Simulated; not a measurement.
# La3In (antiAuCu3): zero-pressure volume and bulk modulus with RPBE

What volume and stiffness does RPBE give for La3In (antiAuCu3)?

Program: an electronic-structure code. Level of theory: DFT RPBE, scalar-relativistic, plane waves, PAW. These are calculated values, not measurements.

**Experimental background.**

“Interstitial anionic electrons involved superconductivity and T-linear resistivity behavior in electride La3In”, 2024, arxiv:2410.10443 reports, for a powder of La3In: lattice constant a 5.0785 ± 0.0003 Å.

The results are compared with them further down.

## Step 1: The system as given

Symmetry: Pm-3m, No. 221, cubic system. The conventional cell has a = 5.085 Å, b = 5.085 Å, c = 5.085 Å, α = 90.00°, β = 90.00°, γ = 90.00°. La (site symmetry 4/mmm) is surrounded by 8 La at 3.60 Å and 4 In at 3.60 Å. Around In (site symmetry m-3m) lie 12 La at 3.60 Å.

As a file:

```cif
data_structure
_symmetry_space_group_name_H-M 'P 1'
_symmetry_Int_Tables_number 1
_cell_length_a 5.0854
_cell_length_b 5.0854
_cell_length_c 5.0854
_cell_angle_alpha 90.000
_cell_angle_beta 90.000
_cell_angle_gamma 90.000
_cell_volume 131.52
loop_
_atom_site_label
_atom_site_type_symbol
_atom_site_fract_x
_atom_site_fract_y
_atom_site_fract_z
_atom_site_occupancy
La1 La 0.00000 0.50000 0.50000 1
La2 La 0.50000 0.50000 0.00000 1
La3 La 0.50000 0.00000 0.50000 1
In1 In 0.00000 0.00000 0.00000 1
```

An earlier run on this cell at PBE gave -0.32 GPa at 32.879 Å³/atom (6×6×6 mesh), no gap.

## Step 2: At the given cell

File input.yaml:

```yaml
crystal:
  lattice:
    - [5.085402317, 0.0, 0.0]
    - [0.0, 5.085402317, 0.0]
    - [0.0, 0.0, 5.085402317]
  atoms:
    - { symbol: La, position: [0.0, 0.5, 0.5] }
    - { symbol: La, position: [0.5, 0.5, 0.0] }
    - { symbol: La, position: [0.5, 0.0, 0.5] }
    - { symbol: In, position: [0.0, 0.0, 0.0] }
basis:
  ecutwfc: 420
  ecutrho_ratio: 4
kpoints:
  mp_grid: { grid: [6, 6, 6] }
hamiltonian:
  xc: rpbe
scf:
  occupations: { method: gaussian, width: 0.05 }
output:
  forces: true
  stress: true
  eigenvalues: true
```

On the command line:

```bash
> dft run input.yaml --threads 4 --pin off --max-ram 6144MiB --backend cpu --events-out ev --progress --plain --runs-dir out
```

The program printed, cut to the lines that bear on the results:

```text
Warning: RAYON_NUM_THREADS=4 ignored (pool sized by the plan → 4); use --threads N
[...]
Pseudopotentials: kind: paw
Pseudopotential: La, paw, valence charge 11, recommended cutoff 420 eV (normal), La.paw
Pseudopotential: In, paw, valence charge 13, recommended cutoff 420 eV (normal), In.paw
Functional definition: RPBE
[...]
Crystal: 4 atoms, lattice volume = 131.515 Å³
Basis set: ecut = 420 eV, 2553 PW (Γ), exchange–correlation on 72×72×72 points (8 copies of the dense FFT grid, shifted against one another)
Bands: 28, of which v1, the nominal top of the filled ones, is band 23 counted from 1 (22 counted from 0)
Symmetry: 48 space group operations
Space group: Pm-3m (ITA 221), of the structure as read, at distance tolerance 5.1e-5 Å
k-points: 20 of 216
[...]
SCF iter   1: F=—  HF=-24386.680071 eV  |F-HF|=—  |Δ(HF+E_count)|=         —  Δρ=4.81e-3  dr2=7.14e-2  ethr=1.77e-3  ⟨swp⟩=5.5  Hψ=2581  notcnv=0
[...]
SCF iter   7: F=-24386.663554 eV  HF=-24386.663554 eV  |F-HF|=1.99e-8  |Δ(HF+E_count)|=   4.21e-7  Δρ=3.79e-6  dr2=4.26e-8  ethr=2.17e-10  ⟨swp⟩=9.6  Hψ=2829  notcnv=0
[...]
SCF converged after 7 iterations
Free energy (F): -24386.663554 eV
[...]
E sigma→0 (E₀):  -24386.659283 eV
Entropy (-TS):   -0.008542 eV (-2.135 meV/atom)
Fermi energy:    11.401419 eV
[...]
--- Forces (eV/Å), atoms counted from 1 ---
  atom   1  La     0.00000000    -0.00000000    -0.00000000
  atom   2  La    -0.00000000     0.00000000    -0.00000000
  atom   3  La     0.00000000    -0.00000000     0.00000000
  atom   4  In    -0.00000000     0.00000000    -0.00000000
[...]
--- Stress (GPa, compression-positive) ---
        1.182783      -0.000000       0.000000
        0.000000       1.182783       0.000000
       -0.000000       0.000000       1.182783
  P = ⅓ Tr σ = 1.1828 GPa (11.828 kbar)
--- Band table (eV; the first three rows and the last of 20) ---
[...]
```

Wall time 1.4 s (4 threads of Arm Neoverse V2, shared host); peak memory 0.5 GiB.

This gives: volume 32.879 Å³/atom, pressure 1.18 GPa, a metal on this mesh.

## Step 3: Stepping to 33.138 Å³/atom

input.yaml, as its differences from that of step 2:

```diff
@@ -2,5 +2,5 @@
   lattice:
-    - [5.085402317, 0.0, 0.0]
-    - [0.0, 5.085402317, 0.0]
-    - [0.0, 0.0, 5.085402317]
+    - [5.0987338425, 0.0, 0.0]
+    - [0.0, 5.0987338425, 0.0]
+    - [0.0, 0.0, 5.0987338425]
   atoms:
```

On the command line:

```bash
> dft run input.yaml --threads 4 --pin off --max-ram 6144MiB --backend cpu --events-out ev --progress --plain --runs-dir out
```

The program printed, cut to the lines that bear on the results:

```text
Warning: RAYON_NUM_THREADS=4 ignored (pool sized by the plan → 4); use --threads N
[...]
Pseudopotentials: kind: paw
Pseudopotential: La, paw, valence charge 11, recommended cutoff 420 eV (normal), La.paw
Pseudopotential: In, paw, valence charge 13, recommended cutoff 420 eV (normal), In.paw
Functional definition: RPBE
[...]
Crystal: 4 atoms, lattice volume = 132.552 Å³
Basis set: ecut = 420 eV, 2553 PW (Γ), exchange–correlation on 72×72×72 points (8 copies of the dense FFT grid, shifted against one another)
Bands: 28, of which v1, the nominal top of the filled ones, is band 23 counted from 1 (22 counted from 0)
Symmetry: 48 space group operations
Space group: Pm-3m (ITA 221), of the structure as read, at distance tolerance 5.1e-5 Å
k-points: 20 of 216
[...]
SCF iter   1: F=—  HF=-24386.686743 eV  |F-HF|=—  |Δ(HF+E_count)|=         —  Δρ=4.78e-3  dr2=7.08e-2  ethr=1.77e-3  ⟨swp⟩=5.3  Hψ=2571  notcnv=0
[...]
SCF iter   7: F=-24386.670252 eV  HF=-24386.670252 eV  |F-HF|=2.61e-9  |Δ(HF+E_count)|=   7.12e-8  Δρ=2.06e-6  dr2=5.24e-9  ethr=2.17e-10  ⟨swp⟩=8.6  Hψ=2530  notcnv=0
[...]
SCF converged after 7 iterations
Free energy (F): -24386.670252 eV
[...]
E sigma→0 (E₀):  -24386.665819 eV
Entropy (-TS):   -0.008866 eV (-2.216 meV/atom)
Fermi energy:    11.298495 eV
[...]
--- Forces (eV/Å), atoms counted from 1 ---
  atom   1  La     0.00000000    -0.00000000    -0.00000000
  atom   2  La     0.00000000     0.00000000    -0.00000000
  atom   3  La    -0.00000000    -0.00000000    -0.00000000
  atom   4  In     0.00000000     0.00000000     0.00000000
[...]
--- Stress (GPa, compression-positive) ---
        0.884040       0.000000       0.000000
        0.000000       0.884040       0.000000
        0.000000       0.000000       0.884040
  P = ⅓ Tr σ = 0.8840 GPa (8.840 kbar)
--- Band table (eV; the first three rows and the last of 20) ---
[...]
```

It took 1.4 s on 4 threads of Arm Neoverse V2, shared host; peak memory 0.5 GiB.

Result: volume 33.138 Å³/atom, pressure 0.88 GPa, a metal on this mesh.

## Step 4: Stepping to 33.977 Å³/atom

input.yaml, as its differences from that of step 3:

```diff
@@ -2,5 +2,5 @@
   lattice:
-    - [5.0987338425, 0.0, 0.0]
-    - [0.0, 5.0987338425, 0.0]
-    - [0.0, 0.0, 5.0987338425]
+    - [5.1414258639, 0.0, 0.0]
+    - [0.0, 5.1414258639, 0.0]
+    - [0.0, 0.0, 5.1414258639]
   atoms:
```

On the command line:

```bash
> dft run input.yaml --threads 4 --pin off --max-ram 6144MiB --backend cpu --events-out ev --progress --plain --runs-dir out
```

The program printed, cut to the lines that bear on the results:

```text
Warning: RAYON_NUM_THREADS=4 ignored (pool sized by the plan → 4); use --threads N
[...]
Pseudopotentials: kind: paw
Pseudopotential: La, paw, valence charge 11, recommended cutoff 420 eV (normal), La.paw
Pseudopotential: In, paw, valence charge 13, recommended cutoff 420 eV (normal), In.paw
Functional definition: RPBE
[...]
Crystal: 4 atoms, lattice volume = 135.910 Å³
Basis set: ecut = 420 eV, 2601 PW (Γ), exchange–correlation on 72×72×72 points (8 copies of the dense FFT grid, shifted against one another)
Bands: 28, of which v1, the nominal top of the filled ones, is band 23 counted from 1 (22 counted from 0)
Symmetry: 48 space group operations
Space group: Pm-3m (ITA 221), of the structure as read, at distance tolerance 5.1e-5 Å
k-points: 20 of 216
[...]
SCF iter   1: F=—  HF=-24386.693034 eV  |F-HF|=—  |Δ(HF+E_count)|=         —  Δρ=4.62e-3  dr2=6.61e-2  ethr=1.77e-3  ⟨swp⟩=5.6  Hψ=2505  notcnv=0
[...]
SCF iter   7: F=-24386.679246 eV  HF=-24386.679246 eV  |F-HF|=5.21e-9  |Δ(HF+E_count)|=   1.28e-7  Δρ=2.43e-6  dr2=6.09e-9  ethr=2.17e-10  ⟨swp⟩=8.8  Hψ=2550  notcnv=0
[...]
SCF converged after 7 iterations
Free energy (F): -24386.679246 eV
[...]
E sigma→0 (E₀):  -24386.674466 eV
Entropy (-TS):   -0.009559 eV (-2.390 meV/atom)
Fermi energy:    10.974872 eV
[...]
--- Forces (eV/Å), atoms counted from 1 ---
  atom   1  La     0.00000000     0.00000000    -0.00000000
  atom   2  La     0.00000000    -0.00000000     0.00000000
  atom   3  La    -0.00000000    -0.00000000     0.00000000
  atom   4  In    -0.00000000     0.00000000    -0.00000000
[...]
--- Stress (GPa, compression-positive) ---
       -0.007330       0.000000       0.000000
        0.000000      -0.007330       0.000000
        0.000000       0.000000      -0.007330
  P = ⅓ Tr σ = -0.0073 GPa (-0.073 kbar)
--- Band table (eV; the first three rows and the last of 20) ---
[...]
```

Wall time 1.4 s (4 threads of Arm Neoverse V2, shared host); peak memory 0.51 GiB.

This gives: volume 33.977 Å³/atom, pressure -0.01 GPa, no gap.

## Step 5: Volume × 0.98 of the new zero

input.yaml, as its differences from that of step 4:

```diff
@@ -2,5 +2,5 @@
   lattice:
-    - [5.1414258639, 0.0, 0.0]
-    - [0.0, 5.1414258639, 0.0]
-    - [0.0, 0.0, 5.1414258639]
+    - [5.1069186103, 0.0, 0.0]
+    - [0.0, 5.1069186103, 0.0]
+    - [0.0, 0.0, 5.1069186103]
   atoms:
```

On the command line:

```bash
> dft run input.yaml --threads 4 --pin off --max-ram 6144MiB --backend cpu --events-out ev --progress --plain --runs-dir out
```

The program printed, cut to the lines that bear on the results:

```text
Warning: RAYON_NUM_THREADS=4 ignored (pool sized by the plan → 4); use --threads N
[...]
Pseudopotentials: kind: paw
Pseudopotential: La, paw, valence charge 11, recommended cutoff 420 eV (normal), La.paw
Pseudopotential: In, paw, valence charge 13, recommended cutoff 420 eV (normal), In.paw
Functional definition: RPBE
[...]
Crystal: 4 atoms, lattice volume = 133.192 Å³
Basis set: ecut = 420 eV, 2553 PW (Γ), exchange–correlation on 72×72×72 points (8 copies of the dense FFT grid, shifted against one another)
Bands: 28, of which v1, the nominal top of the filled ones, is band 23 counted from 1 (22 counted from 0)
Symmetry: 48 space group operations
Space group: Pm-3m (ITA 221), of the structure as read, at distance tolerance 5.1e-5 Å
k-points: 20 of 216
[...]
SCF iter   1: F=—  HF=-24386.689749 eV  |F-HF|=—  |Δ(HF+E_count)|=         —  Δρ=4.76e-3  dr2=7.03e-2  ethr=1.77e-3  ⟨swp⟩=5.6  Hψ=2552  notcnv=0
[...]
SCF iter   7: F=-24386.673427 eV  HF=-24386.673427 eV  |F-HF|=3.39e-9  |Δ(HF+E_count)|=   9.26e-8  Δρ=2.16e-6  dr2=5.43e-9  ethr=2.17e-10  ⟨swp⟩=8.8  Hψ=2522  notcnv=0
[...]
SCF converged after 7 iterations
Free energy (F): -24386.673427 eV
[...]
E sigma→0 (E₀):  -24386.668906 eV
Entropy (-TS):   -0.009041 eV (-2.260 meV/atom)
Fermi energy:    11.235724 eV
[...]
--- Forces (eV/Å), atoms counted from 1 ---
  atom   1  La     0.00000000     0.00000000     0.00000000
  atom   2  La     0.00000000    -0.00000000     0.00000000
  atom   3  La    -0.00000000    -0.00000000     0.00000000
  atom   4  In    -0.00000000     0.00000000     0.00000000
[...]
--- Stress (GPa, compression-positive) ---
        0.705722      -0.000000      -0.000000
       -0.000000       0.705722       0.000000
       -0.000000       0.000000       0.705722
  P = ⅓ Tr σ = 0.7057 GPa (7.057 kbar)
--- Band table (eV; the first three rows and the last of 20) ---
[...]
```

Wall time 1.4 s (4 threads of Arm Neoverse V2, shared host); peak memory 0.5 GiB.

This gives: volume 33.298 Å³/atom, pressure 0.71 GPa, no gap.

## Step 6: Volume × 1.02 of the new zero

input.yaml, as its differences from that of step 5:

```diff
@@ -2,5 +2,5 @@
   lattice:
-    - [5.1069186103, 0.0, 0.0]
-    - [0.0, 5.1069186103, 0.0]
-    - [0.0, 0.0, 5.1069186103]
+    - [5.1754760341, 0.0, 0.0]
+    - [0.0, 5.1754760341, 0.0]
+    - [0.0, 0.0, 5.1754760341]
   atoms:
```

On the command line:

```bash
> dft run input.yaml --threads 4 --pin off --max-ram 6144MiB --backend cpu --events-out ev --progress --plain --runs-dir out
```

The program printed, cut to the lines that bear on the results:

```text
Warning: RAYON_NUM_THREADS=4 ignored (pool sized by the plan → 4); use --threads N
[...]
Pseudopotentials: kind: paw
Pseudopotential: La, paw, valence charge 11, recommended cutoff 420 eV (normal), La.paw
Pseudopotential: In, paw, valence charge 13, recommended cutoff 420 eV (normal), In.paw
Functional definition: RPBE
[...]
Crystal: 4 atoms, lattice volume = 138.628 Å³
Basis set: ecut = 420 eV, 2721 PW (Γ), exchange–correlation on 72×72×72 points (8 copies of the dense FFT grid, shifted against one another)
Bands: 28, of which v1, the nominal top of the filled ones, is band 23 counted from 1 (22 counted from 0)
Symmetry: 48 space group operations
Space group: Pm-3m (ITA 221), of the structure as read, at distance tolerance 5.2e-5 Å
k-points: 20 of 216
[...]
SCF iter   1: F=—  HF=-24386.685101 eV  |F-HF|=—  |Δ(HF+E_count)|=         —  Δρ=4.45e-3  dr2=5.93e-2  ethr=1.77e-3  ⟨swp⟩=5.6  Hψ=2547  notcnv=0
[...]
SCF iter   7: F=-24386.673524 eV  HF=-24386.673524 eV  |F-HF|=8.12e-9  |Δ(HF+E_count)|=   1.22e-7  Δρ=2.90e-6  dr2=7.84e-9  ethr=2.17e-10  ⟨swp⟩=8.5  Hψ=2549  notcnv=0
[...]
SCF converged after 7 iterations
Free energy (F): -24386.673524 eV
[...]
E sigma→0 (E₀):  -24386.668637 eV
Entropy (-TS):   -0.009773 eV (-2.443 meV/atom)
Fermi energy:    10.723833 eV
[...]
--- Forces (eV/Å), atoms counted from 1 ---
  atom   1  La     0.00000000     0.00000000    -0.00000000
  atom   2  La    -0.00000000    -0.00000000    -0.00000000
  atom   3  La     0.00000000    -0.00000000     0.00000000
  atom   4  In    -0.00000000     0.00000000    -0.00000000
[...]
--- Stress (GPa, compression-positive) ---
       -0.656579       0.000000      -0.000000
       -0.000000      -0.656579       0.000000
        0.000000       0.000000      -0.656579
  P = ⅓ Tr σ = -0.6566 GPa (-6.566 kbar)
--- Band table (eV; the first three rows and the last of 20) ---
[... band rows left out ...]
[...]
```

Wall time 1.4 s (4 threads of Arm Neoverse V2, shared host); peak memory 0.51 GiB.

Result: volume 34.657 Å³/atom, pressure -0.66 GPa, a metal on this mesh.

## Step 7: Volume × 0.96 of the new zero

input.yaml, as its differences from that of step 6:

```diff
@@ -2,5 +2,5 @@
   lattice:
-    - [5.1754760341, 0.0, 0.0]
-    - [0.0, 5.1754760341, 0.0]
-    - [0.0, 0.0, 5.1754760341]
+    - [5.0719386179, 0.0, 0.0]
+    - [0.0, 5.0719386179, 0.0]
+    - [0.0, 0.0, 5.0719386179]
   atoms:
```

On the command line:

```bash
> dft run input.yaml --threads 4 --pin off --max-ram 6144MiB --backend cpu --events-out ev --progress --plain --runs-dir out
```

The program printed, cut to the lines that bear on the results:

```text
Warning: RAYON_NUM_THREADS=4 ignored (pool sized by the plan → 4); use --threads N
[...]
Pseudopotentials: kind: paw
Pseudopotential: La, paw, valence charge 11, recommended cutoff 420 eV (normal), La.paw
Pseudopotential: In, paw, valence charge 13, recommended cutoff 420 eV (normal), In.paw
Functional definition: RPBE
[...]
Crystal: 4 atoms, lattice volume = 130.473 Å³
Basis set: ecut = 420 eV, 2517 PW (Γ), exchange–correlation on 72×72×72 points (8 copies of the dense FFT grid, shifted against one another)
Bands: 28, of which v1, the nominal top of the filled ones, is band 23 counted from 1 (22 counted from 0)
Symmetry: 48 space group operations
Space group: Pm-3m (ITA 221), of the structure as read, at distance tolerance 5.1e-5 Å
k-points: 20 of 216
[...]
SCF iter   1: F=—  HF=-24386.671922 eV  |F-HF|=—  |Δ(HF+E_count)|=         —  Δρ=4.84e-3  dr2=7.19e-2  ethr=1.77e-3  ⟨swp⟩=5.5  Hψ=2557  notcnv=0
[...]
SCF iter   7: F=-24386.654863 eV  HF=-24386.654863 eV  |F-HF|=9.12e-9  |Δ(HF+E_count)|=   3.36e-7  Δρ=3.38e-6  dr2=2.78e-8  ethr=2.17e-10  ⟨swp⟩=9.2  Hψ=2740  notcnv=0
[...]
SCF converged after 7 iterations
Free energy (F): -24386.654863 eV
[...]
E sigma→0 (E₀):  -24386.650772 eV
Entropy (-TS):   -0.008182 eV (-2.046 meV/atom)
Fermi energy:    11.506190 eV
[...]
--- Forces (eV/Å), atoms counted from 1 ---
  atom   1  La     0.00000000    -0.00000000     0.00000000
  atom   2  La     0.00000000    -0.00000000    -0.00000000
  atom   3  La     0.00000000    -0.00000000     0.00000000
  atom   4  In    -0.00000000     0.00000000     0.00000000
[...]
--- Stress (GPa, compression-positive) ---
        1.495345       0.000000       0.000000
        0.000000       1.495345       0.000000
        0.000000       0.000000       1.495345
  P = ⅓ Tr σ = 1.4953 GPa (14.953 kbar)
--- Band table (eV; the first three rows and the last of 20) ---
[...]
```

Wall time 1.4 s (4 threads of Arm Neoverse V2, shared host); peak memory 0.49 GiB.

Result: volume 32.618 Å³/atom, pressure 1.50 GPa, metallic.

## Step 8: Volume × 1.04 of the new zero

input.yaml, as its differences from that of step 7:

```diff
@@ -2,5 +2,5 @@
   lattice:
-    - [5.0719386179, 0.0, 0.0]
-    - [0.0, 5.0719386179, 0.0]
-    - [0.0, 0.0, 5.0719386179]
+    - [5.2090839631, 0.0, 0.0]
+    - [0.0, 5.2090839631, 0.0]
+    - [0.0, 0.0, 5.2090839631]
   atoms:
```

On the command line:

```bash
> dft run input.yaml --threads 4 --pin off --max-ram 6144MiB --backend cpu --events-out ev --progress --plain --runs-dir out
```

The program printed, cut to the lines that bear on the results:

```text
Warning: RAYON_NUM_THREADS=4 ignored (pool sized by the plan → 4); use --threads N
[...]
Pseudopotentials: kind: paw
Pseudopotential: La, paw, valence charge 11, recommended cutoff 420 eV (normal), La.paw
Pseudopotential: In, paw, valence charge 13, recommended cutoff 420 eV (normal), In.paw
Functional definition: RPBE
[...]
Crystal: 4 atoms, lattice volume = 141.346 Å³
Basis set: ecut = 420 eV, 2777 PW (Γ), exchange–correlation on 72×72×72 points (8 copies of the dense FFT grid, shifted against one another)
Bands: 28, of which v1, the nominal top of the filled ones, is band 23 counted from 1 (22 counted from 0)
Symmetry: 48 space group operations
Space group: Pm-3m (ITA 221), of the structure as read, at distance tolerance 5.2e-5 Å
k-points: 20 of 216
[...]
SCF iter   1: F=—  HF=-24386.666003 eV  |F-HF|=—  |Δ(HF+E_count)|=         —  Δρ=4.27e-3  dr2=5.18e-2  ethr=1.77e-3  ⟨swp⟩=5.5  Hψ=2542  notcnv=0
[...]
SCF iter   7: F=-24386.657277 eV  HF=-24386.657277 eV  |F-HF|=5.83e-9  |Δ(HF+E_count)|=   9.12e-8  Δρ=2.57e-6  dr2=7.55e-9  ethr=1.74e-10  ⟨swp⟩=3.0  Hψ=2169  notcnv=0
[...]
SCF converged after 7 iterations
Free energy (F): -24386.657277 eV
[...]
E sigma→0 (E₀):  -24386.652329 eV
Entropy (-TS):   -0.009897 eV (-2.474 meV/atom)
Fermi energy:    10.482395 eV
[...]
--- Forces (eV/Å), atoms counted from 1 ---
  atom   1  La     0.00000000     0.00000000     0.00000000
  atom   2  La    -0.00000000     0.00000000    -0.00000000
  atom   3  La     0.00000000    -0.00000000    -0.00000000
  atom   4  In    -0.00000000     0.00000000     0.00000000
[...]
--- Stress (GPa, compression-positive) ---
       -1.250196      -0.000000       0.000000
        0.000000      -1.250196       0.000000
       -0.000000       0.000000      -1.250196
  P = ⅓ Tr σ = -1.2502 GPa (-12.502 kbar)
--- Band table (eV; the first three rows and the last of 20) ---
[... band rows left out ...]
[...]
```

Wall time 1.7 s (4 threads of Arm Neoverse V2, shared host); peak memory 0.51 GiB.

In short: volume 35.337 Å³/atom, pressure -1.25 GPa, a metal on this mesh.

## Step 9: Energy and pressure against volume

Energies have the smearing extrapolated to zero and count from the lowest point.

```
volume (Å³/atom)  energy (meV/atom)  pressure (GPa)
          32.618               5.92            1.50
          33.298               1.39            0.71
          33.977               0.00           -0.01
          34.657               1.46           -0.66
          35.337               5.53           -1.25
```

volume (Å³/atom), energy (meV/atom) and a bar:
```
    32.62        5.9 ##############################
    33.30        1.4 #######
    33.98        0.0 
    34.66        1.5 #######
    35.34        5.5 ############################
```

## Step 10: Outcome

| quantity | value |
| --- | --- |
| V0 | 33.959 Å³/atom |
| B0 | 34 GPa |
| gap on the mesh | none (metal) |
| time in all | 10 s |

RPBE puts the minimum at 33.96 Å³/atom, +3.3 % from the cell given, which stood at -0.3 GPa under PBE, with a bulk modulus of 34 GPa. Against the measured lattice constant a of La3In, 5.0785 Å (powder; “Interstitial anionic electrons involved superconductivity and T-linear resistivity behavior in electride La3In”, 2024, arxiv:2410.10443), the calculated 5.141 Å is off by +1.2 %. The calculation is for 0 K without zero-point motion. The PAW datasets were made for PBE.
